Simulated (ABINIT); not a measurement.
# HgS (F-43m) in ABINIT: notebook

The runs below take HgS through single point, with PBEsol, PBE.

All numbers are computed with ABINIT 10.8.3 (patched build); they aren't measurements. Logs are shortened: lines on timing, memory, paths and dates and some standing lists are left out, and cuts for length are marked. The log counts tension as positive stress, the text compression.

## 1. Starting point

It takes space group F-43m (No. 216, cubic). The conventional cell has a = 5.852 Å, b = 5.852 Å, c = 5.852 Å, α = 90.00°, β = 90.00°, γ = 90.00°. Hg (site symmetry -43m) is surrounded by 4 S at 2.53 Å. Around S (site symmetry -43m) lie 4 Hg at 2.53 Å.

Measurements of this composition are mostly on another form, of space group No. 152.

## 2. Single point, PBEsol (cell relaxed)

File run.abi:

```
# Pseudopotentials
pp_dirpath "./"
pseudos "Hg.upf, S.upf"

# Structure
acell 4.154292192 4.154292192 4.154292192 Angstrom
rprim
     0.0000000000     0.7071067812     0.7071067812
     0.7071067812     0.0000000000     0.7071067812
     0.7071067812     0.7071067812     0.0000000000
ntypat 2
znucl 80 16
natom 2
typat 1 2
xred
     0.0000000000     0.0000000000     0.0000000000
     0.7500000000     0.7500000000     0.7500000000
chkprim 0
chksymtnons 0
tolsym 1.0e-6

# Plane-wave basis
ecut 789.130201 eV

# k points
kptopt 1
ngkpt 6 6 6
nshiftk 1
shiftk 0.0 0.0 0.0

# Exchange and correlation
ixc -116133

# Bands and occupations
nband 17
occopt 3
tsmear 0.05 eV

# SCF cycle
nstep 100
tolvrs 1.0e-10

# Output
iomode 3
prtwf 0
prteig 0
prtebands 0
prtden 1
prtvha 1
prtvclmb 1
prtpot 1
prtelf 1
```

Potentials or basis: PseudoDojo NC SR PBEsol v0.4.1 standard.

Run with:

```
$ abinit run.abi > log 2>&1
```

run.abo:

```text
.Version 10.8.3 of ABINIT
 Symmetries : space group F-4 3 m (#216); Bravais cF (face-center cubic)
================================================================================
 Values of the parameters that define the memory need of the present run
     intxc =       0    ionmov =       0      iscf =       7    lmnmax =       7
     lnmax =       7     mgfft =      40  mpssoang =       4    mqgrid =    3001
     natom =       2  nloc_mem =       1    nspden =       1   nspinor =       1
    nsppol =       1      nsym =      24    n1xccc =    2501    ntypat =       2
    occopt =       3   xclevel =       2
       mpw =        2571          nfft =       64000          nkpt =          16
================================================================================
================================================================================

--------------------------------------------------------------------------------
------------- Echo of variables that govern the present computation ------------
--------------------------------------------------------------------------------
 -outvars: echo values of preprocessed input variables --------
            acell      7.8504744899E+00  7.8504744899E+00  7.8504744899E+00 Bohr
              amu      2.00590000E+02  3.20660000E+01
          chkprim           0
      chksymtnons           0
             ecut      2.90000000E+01 Hartree
              ixc     -116133
         kptrlatt        6    0    0      0    6    0      0    0    6
          kptrlen      4.71028469E+01
            natom           2
            nband          17
            ngfft          40      40      40
             nkpt          16
            nstep         100
             nsym          24
           ntypat           2
           occopt           3
        prtebands           0
           prteig           0
           prtelf           1
           prtpot           1
         prtvclmb           1
           prtvha           1
            prtwf           0
            rprim      0.0000000000E+00  7.0710678120E-01  7.0710678120E-01
                       7.0710678120E-01  0.0000000000E+00  7.0710678120E-01
                       7.0710678120E-01  7.0710678120E-01  0.0000000000E+00
          spgroup         216
           tolsym      1.00000000E-06
           tolvrs      1.00000000E-10
           tsmear      1.83746611E-03 Hartree
            typat      1  2
           xangst      0.0000000000E+00  0.0000000000E+00  0.0000000000E+00
                       4.4062922701E+00  4.4062922701E+00  4.4062922701E+00
            xcart      0.0000000000E+00  0.0000000000E+00  0.0000000000E+00
                       8.3266856211E+00  8.3266856211E+00  8.3266856211E+00
             xred      0.0000000000E+00  0.0000000000E+00  0.0000000000E+00
                       7.5000000000E-01  7.5000000000E-01  7.5000000000E-01
            znucl       80.00000   16.00000

================================================================================

 chkinp: Checking input parameters for consistency.

================================================================================
== DATASET  1 ==================================================================

--- !DatasetInfo
iteration_state: {dtset: 1, }
dimensions: {natom: 2, nkpt: 16, mband: 17, nsppol: 1, nspinor: 1, nspden: 1, mpw: 2571, }
cutoff_energies: {ecut:  29.0, pawecutdg:  -1.0, }
electrons: {nelect:   2.60000000E+01, charge:   0.00000000E+00, occopt:   3.00000000E+00, tsmear:   1.83746611E-03, }
meta: {optdriver: 0, ionmov: 0, optcell: 0, iscf: 7, paral_kgb: 0, }
...

 Real(R)+Recip(G) space primitive vectors, cartesian coordinates (Bohr,Bohr^-1):
 R(1)=  0.0000000  5.5511237  5.5511237  G(1)= -0.0900719  0.0900719  0.0900719
 R(2)=  5.5511237  0.0000000  5.5511237  G(2)=  0.0900719 -0.0900719  0.0900719
 R(3)=  5.5511237  5.5511237  0.0000000  G(3)=  0.0900719  0.0900719 -0.0900719
 Unit cell volume ucvol=  3.4211548E+02 bohr^3
 Angles (23,13,12)=  6.00000000E+01  6.00000000E+01  6.00000000E+01 degrees

 getcut: wavevector=  0.0000  0.0000  0.0000  ngfft=  40  40  40
         ecut(hartree)=     29.000   => boxcut(ratio)=   2.10184

--- Pseudopotential description ------------------------------------------------
- pspini: atom type   1  psp file is ./Hg.upf
12 -116133 3 -1 1246                          pspcod,pspxc,lmax,lloc,mmax
     nproj     2     2     2     1

- pspini: atom type   2  psp file is ./S.upf
12 -116133 2 -1 1146                          pspcod,pspxc,lmax,lloc,mmax
     nproj     2     2     2     0

   1.02032259E+03                                ecore*ucvol(ha*bohr**3)
--------------------------------------------------------------------------------

================================================================================

--- !BeginCycle
iteration_state: {dtset: 1, }
solver: {iscf: 7, nstep: 100, nline: 4, wfoptalg: 0, }
tolerances: {tolvrs: 1.00E-10, }
...

     iter   Etot(hartree)      deltaE(h)  residm     vres2
 ETOT  1  -177.41773501769    -1.774E+02 1.448E-01 1.490E+02
 ETOT  2  -177.57618137020    -1.584E-01 3.990E-03 3.420E+01
 ETOT  3  -177.58201452166    -5.833E-03 3.870E-04 6.246E-01
 ETOT  4  -177.58211649043    -1.020E-04 2.944E-04 5.412E-02
 ETOT  5  -177.58212081131    -4.321E-06 4.620E-05 8.522E-03
 ETOT  6  -177.58212126643    -4.551E-07 6.064E-05 4.655E-04
 ETOT  7  -177.58212129029    -2.386E-08 7.072E-06 4.402E-06
 ETOT  8  -177.58212129041    -1.211E-10 1.088E-05 5.338E-07
 ETOT  9  -177.58212129045    -4.385E-11 1.195E-06 1.413E-08
 ETOT 10  -177.58212129046    -9.379E-12 1.859E-06 1.652E-10
 ETOT 11  -177.58212129046     7.674E-12 2.031E-07 1.180E-12

 At SCF step   11       vres2   =  1.18E-12 < tolvrs=  1.00E-10 =>converged.

 Compute ELF
--------------------------------------------------------------------------------

 Compute kinetic energy density

 Compute gradient of the electron density
 Electron Localization Function (ELF) [min:0;max:1]
)     Maximum=    8.7804E-01  at reduced coord.    0.8250    0.8250    0.8250
)     Minimum=    2.0646E-08  at reduced coord.    0.7500    0.7500    0.7500
   Integrated=    9.9294E+01

--------------------------------------------------------------------------------
 End of ELF section

 Cartesian components of stress tensor (hartree/bohr^3)
  sigma(1 1)=  1.10316995E-05  sigma(3 2)=  0.00000000E+00
  sigma(2 2)=  1.10316995E-05  sigma(3 1)=  0.00000000E+00
  sigma(3 3)=  1.10316995E-05  sigma(2 1)=  0.00000000E+00

--- !ResultsGS
iteration_state: {dtset: 1, }
comment   : Summary of ground state results
lattice_vectors:
- [  0.0000000,   5.5511237,   5.5511237, ]
- [  5.5511237,   0.0000000,   5.5511237, ]
- [  5.5511237,   5.5511237,   0.0000000, ]
lattice_lengths: [   7.85047,    7.85047,    7.85047, ]
lattice_angles: [ 60.000,  60.000,  60.000, ] # degrees, (23, 13, 12)
lattice_volume:   3.4211548E+02
convergence: {deltae:  7.674E-12, res2:  1.180E-12, residm:  2.031E-07, diffor: null, }
etotal    :  -1.77582121E+02
entropy   :   0.00000000E+00
fermie    :   1.81872436E-01
cartesian_stress_tensor: # hartree/bohr^3
- [  1.10316995E-05,   0.00000000E+00,   0.00000000E+00, ]
- [  0.00000000E+00,   1.10316995E-05,   0.00000000E+00, ]
- [  0.00000000E+00,   0.00000000E+00,   1.10316995E-05, ]
pressure_GPa:  -3.2456E-01
xred      :
- [  0.0000E+00,   0.0000E+00,   0.0000E+00, Hg]
- [  7.5000E-01,   7.5000E-01,   7.5000E-01,  S]
cartesian_forces: # hartree/bohr
- [ -0.00000000E+00,  -0.00000000E+00,  -0.00000000E+00, ]
- [ -0.00000000E+00,  -0.00000000E+00,  -0.00000000E+00, ]
force_length_stats: {min:   0.00000000E+00, max:   0.00000000E+00, mean:   0.00000000E+00, }
...

 Integrated electronic density in atomic spheres:
 ------------------------------------------------
 Atom  Sphere_radius  Integrated_density
    1        2.00000         16.53668373
    2        2.00000          3.86164556
================================================================================

 ----iterations are completed or convergence reached----

 Mean square residual over all n,k,spin=   75.595E-11; max=  20.314E-08
 reduced coordinates (array xred) for    2 atoms
       0.000000000000      0.000000000000      0.000000000000
       0.750000000000      0.750000000000      0.750000000000
 rms dE/dt=  0.0000E+00; max dE/dt=  0.0000E+00; dE/dt below (all hartree)
    1       0.000000000000      0.000000000000      0.000000000000
    2       0.000000000000      0.000000000000      0.000000000000

 cartesian coordinates (angstrom) at end:
    1      0.00000000000000     0.00000000000000     0.00000000000000
    2      4.40629227007412     4.40629227007412     4.40629227007412

 cartesian forces (hartree/bohr) at end:
    1     -0.00000000000000    -0.00000000000000    -0.00000000000000
    2     -0.00000000000000    -0.00000000000000    -0.00000000000000
 frms,max,avg= 0.0000000E+00 0.0000000E+00   0.000E+00  0.000E+00  0.000E+00 h/b

 cartesian forces (eV/Angstrom) at end:
    1     -0.00000000000000    -0.00000000000000    -0.00000000000000
    2     -0.00000000000000    -0.00000000000000    -0.00000000000000
 frms,max,avg= 0.0000000E+00 0.0000000E+00   0.000E+00  0.000E+00  0.000E+00 e/A
 length scales=  7.850474489877  7.850474489877  7.850474489877 bohr
              =  4.154292192000  4.154292192000  4.154292192000 angstroms
 Fermi (or HOMO) energy (hartree) =   0.18187   Average Vxc (hartree)=  -0.36163
 Eigenvalues (hartree) for nkpt=  16  k points:
 kpt#   1, nband= 17, wtk=  0.00463, kpt=  0.0000  0.0000  0.0000 (reduced coord)
  -4.02572   -2.12529   -2.12529   -2.12529   -0.30472   -0.07833   -0.07833   -0.07833
  -0.04541   -0.04541    0.15938    0.18047    0.18047    0.18047    0.39807    0.39807
   0.39807
      occupation numbers for kpt#   1
   2.00000    2.00000    2.00000    2.00000    2.00000    2.00000    2.00000    2.00000
   2.00000    2.00000    1.99999    1.36493    1.36493    1.36493    0.00000    0.00000
   0.00000
 prteigrs : prtvol=0 or 1, do not print more k-points.

--- !EnergyTerms
iteration_state     : {dtset: 1, }
comment             : Components of total free energy in Hartree
kinetic             :  5.15043215159701E+01
hartree             :  5.31458080473328E+01
xc                  : -3.05766474806538E+01
Ewald energy        : -9.86946335926598E+01
psp_core            :  2.98239238586475E+00
local_psp           : -1.63432656354086E+02
non_local_psp       :  7.48933168529337E+00
internal            : -1.77582083792939E+02
'-kT*entropy'       : -3.74975172156546E-05
total_energy        : -1.77582121290456E+02
total_energy_eV     : -4.83225569281525E+03
band_energy         : -2.13963853893889E+01
...

 Cartesian components of stress tensor (hartree/bohr^3)
  sigma(1 1)=  1.10316995E-05  sigma(3 2)=  0.00000000E+00
  sigma(2 2)=  1.10316995E-05  sigma(3 1)=  0.00000000E+00
  sigma(3 3)=  1.10316995E-05  sigma(2 1)=  0.00000000E+00

-Cartesian components of stress tensor (GPa)         [Pressure= -3.2456E-01 GPa]
- sigma(1 1)=  3.24563805E-01  sigma(3 2)=  0.00000000E+00
- sigma(2 2)=  3.24563805E-01  sigma(3 1)=  0.00000000E+00
- sigma(3 3)=  3.24563805E-01  sigma(2 1)=  0.00000000E+00

== END DATASET(S) ==============================================================
================================================================================

 -outvars: echo values of variables after computation  --------
            acell      7.8504744899E+00  7.8504744899E+00  7.8504744899E+00 Bohr
           etotal     -1.7758212129E+02
            fcart     -0.0000000000E+00 -0.0000000000E+00 -0.0000000000E+00
                      -0.0000000000E+00 -0.0000000000E+00 -0.0000000000E+00
            rprim      0.0000000000E+00  7.0710678120E-01  7.0710678120E-01
                       7.0710678120E-01  0.0000000000E+00  7.0710678120E-01
                       7.0710678120E-01  7.0710678120E-01  0.0000000000E+00
           strten      1.1031699516E-05  1.1031699516E-05  1.1031699516E-05
                       0.0000000000E+00  0.0000000000E+00  0.0000000000E+00
           xangst      0.0000000000E+00  0.0000000000E+00  0.0000000000E+00
                       4.4062922701E+00  4.4062922701E+00  4.4062922701E+00
             xred      0.0000000000E+00  0.0000000000E+00  0.0000000000E+00
                       7.5000000000E-01  7.5000000000E-01  7.5000000000E-01
 Calculation completed.
```

Wall time 22 s (1 thread of Arm Neoverse V2, shared host); peak memory 0.08 GiB.

What came out:

* Free energy: -4832.2557 eV
* Pressure: -0.3 GPa
* Band gap on the k mesh: none (metal or under the smearing width)
* Valence electrons inside the program's atomic spheres: Hg 16.54; S 3.86

Levels at points of the mesh, in eV from the Fermi level:
| k point | band 10 | band 11 | band 12 | band 13 | band 14 | band 15 | band 16 | band 17 |
| --- | --- | --- | --- | --- | --- | --- | --- | --- |
| (0.00, 0.00, 0.00) | -6.18 | -0.61 | -0.04 | -0.04 | -0.04 | 5.88 | 5.88 | 5.88 |
| (0.50, 0.00, 0.00) | -5.79 | -5.54 | -1.01 | -1.01 | 1.46 | 6.62 | 6.62 | 6.73 |
| (0.50, 0.50, 0.00) | -5.77 | -4.89 | -2.35 | -2.35 | 3.10 | 3.27 | 8.29 | 10.06 |

The run has no spin-orbit coupling, so splittings on Hg are missing.

## 3. Single point, PBE

Edit run.abi of step 2 so:

```diff
@@ -5,3 +5,3 @@
 # Structure
-acell 4.154292192 4.154292192 4.154292192 Angstrom
+acell 7.8192648251 7.8192648251 7.8192648251
 rprim
@@ -14,8 +14,5 @@
 typat 1 2
-xred
+xcart
      0.0000000000     0.0000000000     0.0000000000
-     0.7500000000     0.7500000000     0.7500000000
-chkprim 0
-chksymtnons 0
-tolsym 1.0e-6
+     8.2935827726     8.2935827726     8.2935827726
 
@@ -31,3 +28,3 @@
 # Exchange and correlation
-ixc -116133
+ixc 11
 
@@ -36,3 +33,3 @@
 occopt 3
-tsmear 0.05 eV
+tsmear 0.00183747
```

Potentials or basis: PseudoDojo NC SR PBE v0.4.1 standard.

Run with:

```
$ abinit run.abi > log 2>&1
```

Run time: 24 s. Hardware: 1 thread of Arm Neoverse V1, shared host; peak memory 0.08 GiB.

Results (log left out):

| Property | Result |
| --- | --- |
| Free energy | -4834.5228 eV |
| Band gap on the k mesh | none (metal or under the smearing width) |
| Valence electrons inside the program's atomic spheres | Hg 16.52; S 3.87 |

Levels at points of the mesh, in eV from the Fermi level:
```
           k point  band 11  band 12  band 13  band 14  band 15  band 16
(0.00, 0.00, 0.00)    -0.49    -0.04    -0.04    -0.04     5.96     5.96
(0.50, 0.00, 0.00)    -5.56    -1.02    -1.02     1.56     6.71     6.71
(0.50, 0.50, 0.00)    -4.90    -2.37    -2.37     3.19     3.40     8.47
```

Caveat: the cutoff is too short for stress, so the log's stress isn't used.

## 4. Single point, PBE

Edit run.abi of step 3 so:

```diff
@@ -5,3 +5,3 @@
 # Structure
-acell 7.8192648251 7.8192648251 7.8192648251
+acell 4.1377767515 4.1377767515 4.1377767515 Angstrom
 rprim
@@ -14,8 +14,8 @@
 typat 1 2
-xcart
+xred
      0.0000000000     0.0000000000     0.0000000000
-     8.2935827726     8.2935827726     8.2935827726
+     0.7500000000     0.7500000000     0.7500000000
 
 # Plane-wave basis
-ecut 789.130201 eV
+ecut 29.0
 
@@ -33,3 +33,3 @@
 occopt 3
-tsmear 0.00183747
+tsmear 0.05 eV
 
@@ -42,8 +42,4 @@
 prtwf 0
+prtden 0
 prteig 0
 prtebands 0
-prtden 1
-prtvha 1
-prtvclmb 1
-prtpot 1
-prtelf 1
```

Run with:

```
$ abinit run.abi > log 2>&1
```

It took 24 s on 1 thread of Arm Neoverse V1, shared host; peak memory 0.08 GiB.

It converged, with:

| Property | Result |
| --- | --- |
| Free energy | -4834.5228 eV |
| Band gap on the k mesh | none (metal or under the smearing width) |
| Valence electrons inside the program's atomic spheres | Hg 16.52; S 3.87 |

Levels at points of the mesh, in eV from the Fermi level:
| k point | band 10 | band 11 | band 12 | band 13 | band 14 | band 15 | band 16 | band 17 |
| --- | --- | --- | --- | --- | --- | --- | --- | --- |
| (0.00, 0.00, 0.00) | -6.22 | -0.49 | -0.04 | -0.04 | -0.04 | 5.96 | 5.96 | 5.96 |
| (0.50, 0.00, 0.00) | -5.81 | -5.56 | -1.02 | -1.02 | 1.56 | 6.71 | 6.71 | 6.89 |
| (0.50, 0.50, 0.00) | -5.79 | -4.90 | -2.37 | -2.37 | 3.19 | 3.40 | 8.47 | 10.21 |

Caveat: the cutoff is too short for stress, so the log's stress isn't used. Spin-orbit coupling is left out, which matters for the levels of Hg.
